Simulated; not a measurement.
The system is SiRu.

```
Ru Si
1.0
     2.91612    0.00000    0.00000
     0.00000    2.91612    0.00000
     0.00000    0.00000    2.91612
Ru Si
1 1
Cartesian
  0.0000 0.0000 0.0000
  1.4581 1.4581 1.4581
```

The cell comes from a database or a generator and needn't be the stable form of this composition.

Base run:

| Property | Result |
| --- | --- |
| Program | unnamed code |
| Functional | LDA |
| Potentials or basis | built-in PAW |
| Cutoff | 420 eV (not typed: the program's choice for these potentials) |
| k mesh | 7 × 7 × 7 |
| Occupations | fermi-dirac, width 0.05 eV |
| Spin | spin-orbit coupling, no magnetisation |

Its results: band gap on the k mesh none (metal or under the smearing width); pressure -5.2 GPa.

Question: The run is repeated on the same cell with these changes: functional from LDA to PBE. What comes out?

Answer: Band gap on the k mesh none (metal or under the smearing width); pressure 6.7 GPa.

PBE binds less tightly than LDA, so the same cell stands under more pressure.

Caveats: the PAW data sets come from PBE, with cores solved anew for the run's functional, which leaves a small shift of forces and pressure (some runs).

Wall-clock times with 2 atoms in the input: PBE band structure with spin-orbit coupling, 3.8 s; LDA band structure with spin-orbit coupling, 4.3 s. They ran on 2 threads of Intel Xeon Platinum 8259CL (Skylake/Cascade Lake). Each time covers all that its run computed. The hosts were shared, and the program was a development build.
